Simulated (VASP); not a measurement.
# LaH3 (Fm-3m) in VASP: RPA correlation energy with PBE

Aim: the RPA correlation energy of LaH3 with PBE.

All numbers are computed with VASP 6.6.1; they aren't measurements. Logs are shortened: lines on timing, memory, paths and dates and some standing lists are left out, and cuts for length are marked.

## 1. The undisturbed crystal

Symmetry: Fm-3m, No. 225, cubic system. The conventional cell has a = 5.573 Å, b = 5.573 Å, c = 5.573 Å, α = 90.00°, β = 90.00°, γ = 90.00°. Around La (site symmetry m-3m) lie 8 H at 2.41 Å. H (site symmetry -43m) is surrounded by 4 La at 2.41 Å and 4 H at 2.41 Å. Around H (site symmetry m-3m) lie 8 H at 2.41 Å.

The cell comes from a database or a generator and needn't be the stable form of this composition.

## 2. RPA correlation energy, PBE (volume scaled by 0.96)

Input file POSCAR:

```
LaH3
1.0
    0.0000000000      2.7488197058      2.7488197058
    2.7488197058      0.0000000000      2.7488197058
    2.7488197058      2.7488197058      0.0000000000
La H
1 3
Direct
    0.0000000000      0.0000000000      0.0000000000
    0.2500000000      0.2500000000      0.2500000000
    0.7500000000      0.7500000000      0.7500000000
    0.5000000000      0.5000000000      0.5000000000
```

Input file INCAR.step1:

```
PREC     = Accurate       # precision mode
ENCUT    = 350            # plane-wave cutoff, eV
EDIFF    = 1E-8           # SCF threshold, eV
ISMEAR   = 0              # smearing method
SIGMA    = 0.05           # smearing width, eV
LREAL    = F              # projectors in reciprocal space
LASPH    = T              # aspherical terms in the spheres
NELM     = 80             # most SCF steps
ALGO     = Normal         # electronic algorithm
LWAVE    = T              # write WAVECAR
LCHARG   = F              # write CHGCAR
GGA      = PE             # functional
```

Input file INCAR.step2:

```
PREC     = Accurate       # precision mode
ENCUT    = 350            # plane-wave cutoff, eV
EDIFF    = 1E-8           # SCF threshold, eV
ISMEAR   = 0              # smearing method
SIGMA    = 0.05           # smearing width, eV
LREAL    = F              # projectors in reciprocal space
LASPH    = T              # aspherical terms in the spheres
NELM     = 1              # most SCF steps
ALGO     = EIGENVAL       # electronic algorithm
LWAVE    = F              # write WAVECAR
LCHARG   = F              # write CHGCAR
GGA      = PE             # functional
LHFCALC  = T              # exact exchange
AEXX     = 1.0            # exact-exchange fraction
ALDAC    = 0.0          
AGGAC    = 0.0          
ISTART   = 1            
PRECFOCK = Fast
```

Input file INCAR.step3:

```
PREC     = Accurate       # precision mode
ENCUT    = 350            # plane-wave cutoff, eV
EDIFF    = 1E-8           # SCF threshold, eV
ISMEAR   = 0              # smearing method
SIGMA    = 0.05           # smearing width, eV
LREAL    = F              # projectors in reciprocal space
LASPH    = T              # aspherical terms in the spheres
NELM     = 1              # most SCF steps
ALGO     = Exact          # electronic algorithm
LWAVE    = T              # write WAVECAR
LCHARG   = F              # write CHGCAR
GGA      = PE             # functional
NBANDS   = 636            # bands
LOPTICS  = T              # frequency-dependent dielectric function
ISTART   = 1
```

Input file INCAR.step4:

```
PREC     = Accurate       # precision mode
ENCUT    = 350            # plane-wave cutoff, eV
EDIFF    = 1E-8           # SCF threshold, eV
ISMEAR   = 0              # smearing method
SIGMA    = 0.05           # smearing width, eV
LREAL    = F              # projectors in reciprocal space
LASPH    = T              # aspherical terms in the spheres
NELM     = 80             # most SCF steps
ALGO     = ACFDT          # electronic algorithm
LWAVE    = F              # write WAVECAR
LCHARG   = F              # write CHGCAR
GGA      = PE             # functional
NBANDS   = 636            # bands
ENCUTGW  = 200            # cutoff of the response function
NOMEGA   = 8              # frequency points
ISTART   = 1            
PRECFOCK = Fast
```

Input file KPOINTS:

```
Automatic mesh
0
Gamma
  4 4 4
```

Potentials or basis: VASP PAW PBE potentials, release 64 (La_GW, H_GW).

Run with:

```sh
> cat potpaw_PBE.64/La_GW/POTCAR potpaw_PBE.64/H_GW/POTCAR > POTCAR
> cp INCAR.step1 INCAR
> mpirun -np 1 vasp_std > vasp.out
> cp INCAR.step2 INCAR
> mpirun -np 1 vasp_std > vasp.out
> cp INCAR.step3 INCAR
> mpirun -np 1 vasp_std > vasp.out
> cp INCAR.step4 INCAR
> mpirun -np 1 vasp_std > vasp.out
```

OUTCAR:

```text
PREC = Accurate
   ENCUT = 350
   EDIFF = 1E-8
   ISMEAR = 0
   LREAL = F
   LASPH = T
   NELM = 80
   GGA = PE
   ENCUTGW = 200
   ISTART = 1
   PRECFOCK = Fast

 ion  position               nearest neighbor table
   1  0.000  0.000  0.000-
   2  0.250  0.250  0.250-
   3  0.750  0.750  0.750-
   4  0.500  0.500  0.500-

  LATTYP: Found a face centered cubic cell.
 ALAT       =     5.4976394116

  Lattice vectors:

 A1 = (   0.0000000000,   2.7488197058,   2.7488197058)
 A2 = (   2.7488197058,   0.0000000000,   2.7488197058)
 A3 = (   2.7488197058,   2.7488197058,   0.0000000000)

Analysis of symmetry for initial positions (statically):
=====================================================================
 Subroutine PRICEL returns:
 Original cell was already a primitive cell.

 Routine SETGRP: Setting up the symmetry group for a
 face centered cubic supercell.

 Subroutine GETGRP returns: Found 48 space group operations
 (whereof 48 operations were pure point group operations)
 out of a pool of 48 trial point group operations.

The static configuration has the point symmetry O_h .

Analysis of symmetry for dynamics (positions and initial velocities):
=====================================================================
 Subroutine PRICEL returns:
 Original cell was already a primitive cell.

 Routine SETGRP: Setting up the symmetry group for a
 face centered cubic supercell.

 Subroutine GETGRP returns: Found 48 space group operations
 (whereof 48 operations were pure point group operations)
 out of a pool of 48 trial point group operations.

The dynamic configuration has the point symmetry O_h .

 Subroutine INISYM returns: Found 48 space group operations
 (whereof 48 operations are pure point group operations),
 and found     1 'primitive' translations

----------------------------------------------------------------------------------------

                                     Primitive cell

  volume of cell :      41.5402

  direct lattice vectors                    reciprocal lattice vectors
     0.000000000  2.748819706  2.748819706    -0.181896251  0.181896251  0.181896251
     2.748819706  0.000000000  2.748819706     0.181896251 -0.181896251  0.181896251
     2.748819706  2.748819706  0.000000000     0.181896251  0.181896251 -0.181896251

  length of vectors
     3.887418108  3.887418108  3.887418108     0.315053549  0.315053549  0.315053549

  position of ions in fractional coordinates (direct lattice)
     0.000000000  0.000000000  0.000000000
     0.250000000  0.250000000  0.250000000
     0.750000000  0.750000000  0.750000000
     0.500000000  0.500000000  0.500000000

  ion indices of the primitive-cell ions
   primitive index   ion index
                 1           1
                 2           2
                 3           3
                 4           4

----------------------------------------------------------------------------------------

 KPOINTS: Automatic mesh

Automatic generation of k-mesh.
 Grid dimensions read from file:
 generate k-points for:    4    4    4

 Generating k-lattice:

  Cartesian coordinates                     Fractional coordinates (reciprocal lattice)
    -0.045474063  0.045474063  0.045474063     0.250000000  0.000000000  0.000000000
     0.045474063 -0.045474063  0.045474063     0.000000000  0.250000000  0.000000000
     0.045474063  0.045474063 -0.045474063     0.000000000  0.000000000  0.250000000

  Length of vectors
     0.078763387  0.078763387  0.078763387

  Shift w.r.t. Gamma in fractional coordinates (k-lattice)
     0.000000000  0.000000000  0.000000000

 Subroutine IBZKPT returns following result:
 ===========================================

 Found      8 irreducible k-points:

 Following reciprocal coordinates:
            Coordinates               Weight
  0.000000  0.000000  0.000000      1.000000
  0.250000  0.000000  0.000000      8.000000
  0.500000  0.000000  0.000000      4.000000
  0.250000  0.250000  0.000000      6.000000
  0.500000  0.250000  0.000000     24.000000
 -0.250000  0.250000  0.000000     12.000000
  0.500000  0.500000  0.000000      3.000000
 -0.250000  0.500000  0.250000      6.000000
   k-points           NKPTS =      8   k-points in BZ     NKDIM =     64   number of bands    NBANDS=    636
   number of dos      NEDOS =    301   number of ions     NIONS =      4
   total plane-waves  NPLWV =  13824
   dimension x,y,z NGX =    24 NGY =   24 NGZ =   24
   dimension x,y,z NGXF=    48 NGYF=   48 NGZF=   48
   ions per type =               1   3
   NGX,Y,Z   is equivalent  to a cutoff of  10.26, 10.26, 10.26 a.u.
   NGXF,Y,Z  is equivalent  to a cutoff of  20.53, 20.53, 20.53 a.u.
 SYSTEM =  unknown system
   PREC   = accura    normal or accurate (medium, high low for compatibility)
   ISTART =      1    job   : 0-new  1-cont  2-samecut
   ICHARG =      0    charge: 1-file 2-atom 10-const
   ISPIN  =      1    spin polarized calculation?
   LNONCOLLINEAR =      F non collinear calculations
   LSORBIT =      F    spin-orbit coupling
   LASPH  =      T    aspherical Exc in radial PAW
   ENCUT  =  350.0 eV  25.72 Ry    5.07 a.u.   5.93  5.93  5.93*2*pi/ulx,y,z
   NELM   =     80;   NELMIN=  2; NELMDL=  0     # of ELM steps
   EDIFF  = 0.1E-07   stopping-criterion for ELM
   LREAL  =      F    real-space projection
   EDIFFG = 0.1E-06   stopping-criterion for IOM
   NSW    =      0    number of steps for IOM
   IBRION =     -1    ionic relax: 0-MD 1-quasi-New 2-CG
   NFREE  =      0    steps in history (QN), initial steepest desc. (CG)
   ISIF   =      0    stress and relaxation
   ISYM   =      3    0-nonsym 1-usesym 2-fastsym
   POTIM  = 0.5000    time-step for ionic-motion
   TEBEG  =    0.0;   TEEND  =   0.0 temperature during run
   PSTRESS=    0.0 pullay stress
   NELECT =      14.0000    total number of electrons
   NUPDOWN=      -1.0000    fix difference up-down
   EMIN   =  10.00;   EMAX   =-10.00  energy-range for DOS
   EFERMI =   0.00;   METHOD = LEGACY
   ISMEAR =     0;   SIGMA  =   0.05  broadening in eV -4-tet -1-fermi 0-gaus
   EFERMI_NEDOS =   21; number of points for ismear=-14 and -15
   IALGO  =     38    algorithm
   IMIX   =      4    mixing-type and parameters
     AMIX     =   0.40;   BMIX     =  1.00
     AMIX_MAG =   1.60;   BMIX_MAG =  1.00
  volume/ion in A,a.u.               =      10.39        70.08
  Fermi-wavevector in a.u.,A,eV,Ry     =   1.139273  2.152914 17.659596  1.297944
  Thomas-Fermi vector in A             =   2.275977
   LORBIT       =      0    0 simple, 1 ext, 2 COOP (PROOUT), +10 PAW based schemes
   GGA     = PE    functional components
   LHFCALC =     T    Hartree Fock is set to
   PRECFOCK=fast      Normal, Fast or Accurate (Low or Medium for compatibility)
   ENCUT4O =  -1.0   cutoff for four orbital integrals eV
   NKREDX  =     1    reduce k-point grid by
   NKREDY  =     1    reduce k-point grid by
   NKREDZ  =     1    reduce k-point grid by
   AEXX    =    1.0000 exact exchange contribution
   HFSCREEN=    0.0000 screening length (either q_TF or 0.3 A-1)
   HFSCREENC=   0.0000 screening length for correlation (either q_TF or 0.3 A-1)
   ENCUTFOCK=  -1.0 apply spherical cutoff to Coloumb kernel
   IVDW    =     0    specifies the selected vdW correction
   LEPSILON=     F    determine dielectric tensor
   LRPA    =     F    only Hartree local field effects (RPA)
   LRPAFORCE           =     F    calculate RPA forces
   ENCUTGW             = 200.0    cutoff for response function in eV
   ENCUTGWSOFT         = 160.0    soft cutoff for Coulomb kernel in GW response function in eV
   ENCUTLF             =  -1.0    cutoff for local field effects
   NELMGW              =     1    number of iterations in solving QP/BSE equation
   NELMHF              =     1    number of iterations in the inner HF iteration
   NKREDLFX            =     1    NKREDLFY  =   1   NKREDLFZ  =   1
 non-spin polarized calculation
 Gauss-broadening in eV      SIGMA  =   0.05
  energy-cutoff  :      350.00
  volume of cell :       41.54
 maximum number of plane-waves:       636
  NGX = 14; NGY = 14; NGZ = 14
   NGX = 11   NGY = 11   NGZ = 11
 maximum number of plane-waves:       283

      cutoff energy     smooth cutoff   RPA   correlation   Hartree contr. to MP2
---------------------------------------------------------------------------------
            200.000           160.000      -18.9672192586      -29.1143651670
            190.476           152.381      -18.8350337199      -28.9658581767
            181.406           145.125      -18.6955297759      -28.8083386118
            172.768           138.214      -18.5475775836      -28.6403325944
            164.541           131.632      -18.3894778441      -28.4598772967
            156.705           125.364      -18.2247206113      -28.2708110859
            149.243           119.394      -18.0502037316      -28.0693284726
            142.136           113.709      -17.8654833490      -27.8548788721
  linear regression
  converged value                          -20.6048728139      -30.9899697127
```

It took 4.9 min on 1 thread of Intel Xeon 6975P-C (Granite Rapids), shared host; peak memory 0.62 GiB.

Results:

| Item | Value |
| --- | --- |
| Band gap on the k mesh, mean-field level | none (metal or under the smearing width) |
| RPA correlation energy | -5.151 eV/atom |
| RPA total energy per cell | -47.068 eV |
| RPA correlation energy per cell | -20.605 eV |

Caveat: the k mesh is coarse (spacing up to 0.49 Å⁻¹), so the values aren't converged; the ground state has no gap, which makes the many-body step unreliable. The run has no spin-orbit coupling, so splittings on La are missing.
